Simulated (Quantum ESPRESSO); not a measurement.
# TaS2 (P-3m1) in Quantum ESPRESSO: settings compared

Aim: see how the results for TaS2 move with the level of theory and the settings. Levels: LDA+U, PBEsol+U, PBE+U, revPBE+U, RPBE+U. Tasks: single point.

All numbers are computed with Quantum ESPRESSO 7.5; they aren't measurements. Logs are shortened: lines on timing, memory, paths and dates and some standing lists are left out, and cuts for length are marked.

## (1) The crystal as given

Symmetry: P-3m1, No. 164, trigonal system. The conventional cell has a = 3.350 Å, b = 3.350 Å, c = 5.860 Å, α = 90.00°, β = 90.00°, γ = 120.00°. Ta (site symmetry -3m) has 6 S at 2.43 Å as nearest neighbours. S (site symmetry 3m) has 3 Ta at 2.43 Å as nearest neighbours.

## (2) Single point, LDA+U, collinear spin, ferromagnetic start

File pw.in:

```
&CONTROL
  calculation = 'scf'
  prefix = 'pwscf'
  outdir = './tmp'
  pseudo_dir = './pseudo'
  tprnfor = .true.
  tstress = .true.
  disk_io = 'nowf'
/
&SYSTEM
  ibrav = 0
  nat = 3
  ntyp = 2
  ecutwfc = 132
  nbnd = 31
  occupations = 'smearing'
  smearing = 'gaussian'
  degauss = 0.00367493
  nspin = 2
  starting_magnetization(1) = 0.037
  starting_magnetization(2) = 0
/
&ELECTRONS
  conv_thr = 1.2d-07
  electron_maxstep = 100
  mixing_beta = 0.7
  mixing_ndim = 20
/
ATOMIC_SPECIES
Ta   180.9479 Ta.upf
S     32.0600 S.upf
CELL_PARAMETERS angstrom
   3.3500014000    0.0000000000    0.0000000000
  -1.6750007000    2.9011863100    0.0000000000
   0.0000000000    0.0000000000    5.8599987400
ATOMIC_POSITIONS crystal
Ta     0.0000000000    0.0000000000    0.0000000000
S      0.3333333333    0.6666666667    0.2500000000
S      0.6666666667    0.3333333333    0.7500000000
K_POINTS automatic
7 7 3 0 0 0
HUBBARD {ortho-atomic}
U Ta-5d 6.0
```

Potentials or basis: PseudoDojo 0.4.1 SR LDA stringent.

Run with:

```sh
> OMP_NUM_THREADS=1 mpirun -n 2 pw.x -nk 2 -in pw.in > pw.out
```

pw.out:

```text
This program is part of the open-source Quantum ESPRESSO suite
     for quantum simulation of materials; please cite
[... 13 lines left out ...]
     --------------------
     sticks:   dense  smooth     PW     G-vecs:    dense   smooth      PW
     Sum        1459    1459    409                78723    78723   11515

     Using Slab Decomposition

     bravais-lattice index     =            0
     lattice parameter (alat)  =       6.3306  a.u.
     unit-cell volume          =     384.3392 (a.u.)^3
     number of atoms/cell      =            3
     number of atomic types    =            2
     number of electrons       =        39.00
     number of Kohn-Sham states=           31
     kinetic-energy cutoff     =     132.0000  Ry
     charge density cutoff     =     528.0000  Ry
     scf convergence threshold =      1.2E-07
     mixing beta               =       0.7000
     number of iterations used =           20  plain     mixing
     Exchange-correlation= SLA  PW   NOGX NOGC
                           (   1   4   0   0   0   0   0)
     Hubbard projectors: ortho-atomic
     Hubbard parameters of DFT+U (Dudarev formulation) in eV:
     U(Ta-5d) =  6.0000

     Internal variables: lda_plus_u =T, lda_plus_u_kind = 0

     Internal variables: orbital_resolved =F, hub_pot_fix =F, apply_U = F

     celldm(1)=   6.330585  celldm(2)=   0.000000  celldm(3)=   0.000000
     celldm(4)=   0.000000  celldm(5)=   0.000000  celldm(6)=   0.000000

     crystal axes: (cart. coord. in units of alat)
               a(1) = (   1.000000   0.000000   0.000000 )
               a(2) = (  -0.500000   0.866025   0.000000 )
               a(3) = (   0.000000   0.000000   1.749253 )

     reciprocal axes: (cart. coord. in units 2 pi/alat)
               b(1) = (  1.000000  0.577350 -0.000000 )
               b(2) = (  0.000000  1.154701  0.000000 )
               b(3) = (  0.000000 -0.000000  0.571673 )

     PseudoPot. # 1 for Ta read from file:
     Ta.upf
     Pseudo is Norm-conserving + core correction, Zval = 27.0
     Generated using ONCVPSP code by D. R. Hamann
     Using radial grid of 1432 points,  8 beta functions with:
                l(1) =   0
                l(2) =   0
                l(3) =   1
                l(4) =   1
                l(5) =   2
                l(6) =   2
                l(7) =   3
                l(8) =   3

     PseudoPot. # 2 for S  read from file:
     S.upf
     Pseudo is Norm-conserving + core correction, Zval =  6.0
     Generated using ONCVPSP code by D. R. Hamann
     Using radial grid of 1132 points,  6 beta functions with:
                l(1) =   0
                l(2) =   0
                l(3) =   1
                l(4) =   1
                l(5) =   2
                l(6) =   2
[... 330 lines left out ...]
     iteration # 20     ecut=   132.00 Ry     beta= 0.70
     Davidson diagonalization with overlap
     ethr =  1.71E-09,  avg # of iterations =  2.0

     Magnetic moment per site  (integrated on atomic sphere of radius R)
     atom   1 (R=0.299)  charge= 23.4262  magn=  0.5746
     atom   2 (R=0.299)  charge=  4.2823  magn= -0.0158
     atom   3 (R=0.299)  charge=  4.2823  magn= -0.0158

     End of self-consistent calculation

     =================== HUBBARD OCCUPATIONS ===================
     ------------------------ ATOM    1 ------------------------
     Tr[ns(  1)] (up, down, total) =   2.36718  1.33477  3.70195
     Atomic magnetic moment for atom   1 =   1.03241
     SPIN  1
     eigenvalues:
       0.317  0.317  0.445  0.445  0.844
     eigenvectors (columns):
      -0.000 -0.000  0.000 -0.000 -1.000
      -0.195 -0.310 -0.930  0.017 -0.000
      -0.310  0.195  0.017  0.930 -0.000
       0.788 -0.496  0.007  0.366 -0.000
       0.496  0.788 -0.366  0.007 -0.000
     occupation matrix ns (before diag.):
       0.844  0.000  0.000  0.000  0.000
       0.000  0.428  0.000 -0.000  0.043
[... 6 lines left out ...]
     eigenvectors (columns):
       1.000 -0.000  0.000 -0.000  0.000
       0.000  0.344 -0.494 -0.687 -0.407
      -0.000  0.494  0.344 -0.407  0.687
      -0.000 -0.655 -0.457 -0.307  0.518
      -0.000 -0.457  0.655 -0.518 -0.307
     occupation matrix ns (before diag.):
       0.151  0.000  0.000  0.000  0.000
       0.000  0.327  0.000 -0.000  0.108
       0.000  0.000  0.327  0.108  0.000
       0.000 -0.000  0.108  0.265 -0.000
       0.000  0.108  0.000 -0.000  0.265

     Number of occupied Hubbard levels =    3.7020

 ------ SPIN UP ------------

          k = 0.0000 0.0000 0.0000 (  9899 PWs)   bands (ev):

   -57.3166 -23.8791 -23.8791 -23.7076  -9.1243  -9.0870  -8.9274  -8.9274
    -8.8043  -8.8043  -8.7724  -3.1017  -0.8679   4.0817   7.8515   7.8515
    10.6711  10.7932  11.3592  11.3592  12.2691  12.2691  16.1458  16.1458
    16.9534  17.2437  20.7936  20.7936  23.2512  24.1259  25.3215
[... 122 lines left out ...]
   -57.2943 -24.1647 -23.9454 -23.6518  -9.1074  -9.1043  -8.9320  -8.9191
    -8.8127  -8.8058  -8.7620  -1.2795  -0.6765   5.2876   6.8218   7.1788
     7.8855   8.9596   9.9789  10.5693  13.6266  14.6596  16.5364  16.6546
    17.7635  18.3447  19.1697  21.8543  22.0584  23.0127  24.8934

          k =-0.1429 0.4124-0.1906 (  9838 PWs)   bands (ev):

   -57.2969 -24.1189 -23.9632 -23.6562  -9.1087  -9.1031  -8.9302  -8.9213
    -8.8113  -8.8065  -8.7629  -1.1870  -1.0106   6.0233   6.6105   7.1745
     7.8114   8.6858   9.3254  11.5940  13.1263  14.4585  15.7505  17.3586
    18.4965  19.0346  20.1791  21.3895  21.7514  22.7620  24.1879

 ------ SPIN DOWN ----------

          k = 0.0000 0.0000 0.0000 (  9899 PWs)   bands (ev):

   -57.0388 -23.5388 -23.5388 -23.1247  -9.0120  -8.9782  -8.8405  -8.8405
    -8.6361  -8.6361  -8.5563  -3.0125  -0.8448   5.5895   8.1084   8.1084
    10.8580  11.3645  11.3645  13.6167  13.6167  13.9166  16.3493  16.3493
    17.1932  17.5479  20.9372  20.9372  23.5493  24.4894  25.6363
[... 122 lines left out ...]
   -57.0260 -23.8220 -23.6046 -23.0664  -8.9949  -8.9947  -8.8449  -8.8323
    -8.6440  -8.6377  -8.5481  -1.1888  -0.6455   5.7210   6.9438   8.2163
     8.2655   9.2648  10.0405  12.4823  15.6510  16.0383  16.9349  17.1717
    18.0091  18.8003  19.4181  22.0490  22.2585  23.2076  24.9845

          k =-0.1429 0.4124-0.1906 (  9838 PWs)   bands (ev):

   -57.0299 -23.7738 -23.6215 -23.0708  -8.9961  -8.9937  -8.8432  -8.8344
    -8.6427  -8.6383  -8.5489  -1.1245  -0.9423   6.4108   6.8239   8.0423
     8.5949   9.0419   9.4429  13.4872  14.5902  15.7114  16.6700  17.8186
    18.7546  19.2742  20.4029  21.5415  21.9791  22.9503  24.3528

     the Fermi energy is    12.0348 ev

!    total energy              =    -692.54054673 Ry
     estimated scf accuracy    <          8.4E-09 Ry
     smearing contrib. (-TS)   =      -0.00000000 Ry
     internal energy E=F+TS    =    -692.54054673 Ry

     The total energy is F=E-TS. E is the sum of the following terms:
     one-electron contribution =    -583.44665073 Ry
     hartree contribution      =     323.78976001 Ry
     xc contribution           =    -116.89076216 Ry
     ewald contribution        =    -316.42724438 Ry
     Hubbard energy            =       0.43435054 Ry

     total magnetization       =     1.00 Bohr mag/cell
     absolute magnetization    =     1.18 Bohr mag/cell

     convergence has been achieved in  20 iterations

     Forces acting on atoms (cartesian axes, Ry/au):

     atom    1 type  1   force =    -0.00000000    0.00000000    0.00000000
     atom    2 type  2   force =     0.00000000    0.00000000    0.03492384
     atom    3 type  2   force =     0.00000000   -0.00000000   -0.03492384

     Total force =     0.049390     Total SCF correction =     0.000183

     Computing stress (Cartesian axis) and pressure

          total   stress  (Ry/bohr**3)                   (kbar)     P=      100.78
   0.00081105   0.00000000   0.00000000          119.31        0.00        0.00
   0.00000000   0.00081105   0.00000000            0.00      119.31        0.00
   0.00000000   0.00000000   0.00043319            0.00        0.00       63.72

=------------------------------------------------------------------------------=
   JOB DONE.
=------------------------------------------------------------------------------=
```

It took 3.4 min on 2 MPI ranks of Arm Neoverse V2, shared host; peak memory 0.78 GiB.

What came out:

- Free energy: -9422.4942 eV
- Pressure: 10.1 GPa
- Largest force: 0.898 eV/Å
- Band gap on the k mesh: 0.47 eV, direct
- Net moment: 1.00 μB per cell
- Absolute moment: 1.18 μB per cell
- Site moments: Ta +0.57; S -0.02 μB
- Valence electrons inside the program's atomic spheres: Ta 23.43; S 4.28

Forces in eV/Å, atoms in the order of the input:
```
Ta   0.000  0.000  0.000
S    0.000  0.000  0.898
S    0.000  0.000 -0.898
```

Eigenvalues of the final occupation matrices:
```
   site  spin  trace               eigenvalues
Ta 1 5d     1   2.37  0.32 0.32 0.44 0.44 0.84
Ta 1 5d     2   1.33  0.15 0.18 0.18 0.41 0.41
```

Caveat: spin-orbit coupling is left out, which moves the levels of the heavy elements; an odd mesh through Γ misses points on the zone boundary, where band edges often lie.

## (3) Single point, PBEsol+U, collinear spin, ferromagnetic start

pw.in, as its differences from that of step 2:

```diff
@@ -15,2 +15,3 @@
   nbnd = 31
+  input_dft = 'pbesol'
   occupations = 'smearing'
```

Potentials or basis: PseudoDojo 0.4.1 SR LDA stringent.

Run with:

```sh
> OMP_NUM_THREADS=1 mpirun -n 2 pw.x -nk 2 -in pw.in > pw.out
```

pw.out:

```text
This program is part of the open-source Quantum ESPRESSO suite
     for quantum simulation of materials; please cite
         "P. Giannozzi et al., J. Phys.:Condens. Matter 21 395502 (2009);
         "P. Giannozzi et al., J. Phys.:Condens. Matter 29 465901 (2017);
         "P. Giannozzi et al., J. Chem. Phys. 152 154105 (2020);
     in publications or presentations arising from this work. More details at

     IMPORTANT: XC functional enforced from input :
     Exchange-correlation= PBESOL
                           (   1   4  10   8   0   0   0)
     Any further DFT definition will be discarded
     Please, verify this is what you really want

     Message from routine setup:
[... 7 lines left out ...]
     --------------------
     sticks:   dense  smooth     PW     G-vecs:    dense   smooth      PW
     Sum        1459    1459    409                78723    78723   11515

     Using Slab Decomposition

     bravais-lattice index     =            0
     lattice parameter (alat)  =       6.3306  a.u.
     unit-cell volume          =     384.3392 (a.u.)^3
     number of atoms/cell      =            3
     number of atomic types    =            2
     number of electrons       =        39.00
     number of Kohn-Sham states=           31
     kinetic-energy cutoff     =     132.0000  Ry
     charge density cutoff     =     528.0000  Ry
     scf convergence threshold =      1.2E-07
     mixing beta               =       0.7000
     number of iterations used =           20  plain     mixing
[... 576 lines left out ...]
    18.6223  19.1569  20.3245  21.5645  21.8576  22.9195  24.3473

 ------ SPIN DOWN ----------

          k = 0.0000 0.0000 0.0000 (  9899 PWs)   bands (ev):

   -56.9154 -23.3180 -23.3180 -22.8749  -9.1814  -9.1491  -9.0164  -9.0164
    -8.8020  -8.8020  -8.7139  -2.9208  -0.7628   5.7427   8.2569   8.2569
    10.9369  11.4282  11.4282  13.9392  13.9392  14.2970  16.5401  16.5401
    17.3273  17.7971  21.0594  21.0594  23.7626  24.7040  25.8689
[... 122 lines left out ...]
   -56.9027 -23.6019 -23.3838 -22.8157  -9.1651  -9.1650  -9.0205  -9.0085
    -8.8095  -8.8036  -8.7064  -1.0920  -0.5647   5.8531   7.0501   8.3554
     8.4119   9.3678  10.1139  12.7720  15.9856  16.3477  17.1677  17.4236
    18.2185  19.0385  19.6497  22.1639  22.4581  23.4127  25.1297

          k =-0.1429 0.4124-0.1906 (  9838 PWs)   bands (ev):

   -56.9067 -23.5536 -23.4007 -22.8201  -9.1663  -9.1639  -9.0189  -9.0105
    -8.8083  -8.8041  -8.7071  -1.0394  -0.8478   6.5395   6.9442   8.1723
     8.7222   9.1573   9.5498  13.7544  14.9194  15.9720  17.0107  18.0723
    18.9377  19.4628  20.6007  21.7287  22.1313  23.1337  24.5355

     the Fermi energy is    12.2453 ev

!    total energy              =    -692.82995988 Ry
     estimated scf accuracy    <       0.00000003 Ry
     smearing contrib. (-TS)   =      -0.00000000 Ry
     internal energy E=F+TS    =    -692.82995988 Ry

     The total energy is F=E-TS. E is the sum of the following terms:
     one-electron contribution =    -583.41806499 Ry
     hartree contribution      =     323.84288706 Ry
     xc contribution           =    -117.25472182 Ry
     ewald contribution        =    -316.42724438 Ry
     Hubbard energy            =       0.42718425 Ry

     total magnetization       =     1.00 Bohr mag/cell
     absolute magnetization    =     1.23 Bohr mag/cell

     convergence has been achieved in  21 iterations

     Forces acting on atoms (cartesian axes, Ry/au):

     atom    1 type  1   force =     0.00000000    0.00000000    0.00000000
     atom    2 type  2   force =     0.00000000    0.00000000    0.04153482
     atom    3 type  2   force =     0.00000000    0.00000000   -0.04153482

     Total force =     0.058739     Total SCF correction =     0.000218

     Computing stress (Cartesian axis) and pressure

          total   stress  (Ry/bohr**3)                   (kbar)     P=      132.42
   0.00103249   0.00000000   0.00000000          151.88        0.00        0.00
   0.00000000   0.00103249   0.00000000            0.00      151.88        0.00
   0.00000000   0.00000000   0.00063553            0.00        0.00       93.49

=------------------------------------------------------------------------------=
   JOB DONE.
=------------------------------------------------------------------------------=
```

Wall time 3.6 min (2 MPI ranks of Arm Neoverse V2, shared host); peak memory 0.78 GiB.

Results:

```yaml
Free_energy: -9426.4318 eV
Pressure: 13.2 GPa
Largest_force: 1.068 eV/Å
Band_gap_on_the_k_mesh: 0.59 eV, indirect (least direct gap 0.65 eV)
Net_moment: 1.00 μB per cell
Absolute_moment: 1.23 μB per cell
Site_moments: Ta +0.58; S -0.03 μB
Valence_electrons_inside_the_program's_atomic_spheres: Ta 23.39; S 4.30
```

Forces on the atoms (eV/Å):
```
Ta   0.000  0.000  0.000
S    0.000  0.000  1.068
S    0.000  0.000 -1.068
```

Stress tensor (GPa, compression positive):
```
15.19  0.00  0.00
 0.00 15.19  0.00
 0.00  0.00  9.35
```

Levels at points of the mesh, in eV from the valence-band top:
Spin up:
```
           k point  band 17  band 18  band 19  band 20  band 21  band 22  band 23  band 24
(0.00, 0.00, 0.00)    -1.15    -1.00    -0.42    -0.42     0.61     0.61     4.43     4.43
```
Spin down:
```csv
k point,band 15,band 16,band 17,band 18,band 19,band 20,band 21,band 22,band 23,band 24
"(0.00, 0.00, 0.00)",-3.63,-3.63,-0.95,-0.46,-0.46,2.05,2.05,2.41,4.65,4.65
```

Eigenvalues of the final occupation matrices:
```
   site  spin  trace               eigenvalues
Ta 1 5d     1   2.35  0.31 0.31 0.44 0.44 0.85
Ta 1 5d     2   1.29  0.14 0.17 0.17 0.40 0.40
```

Caveat: the potentials were made for another functional, which shifts forces and pressure; spin-orbit coupling is left out, which moves the levels of the heavy elements; an odd mesh through Γ misses points on the zone boundary, where band edges often lie; this functional lacks dispersion, which binds the layers, so the pressure and a relaxed spacing across them are unreliable.

(Part 1 of 3 ends here.)
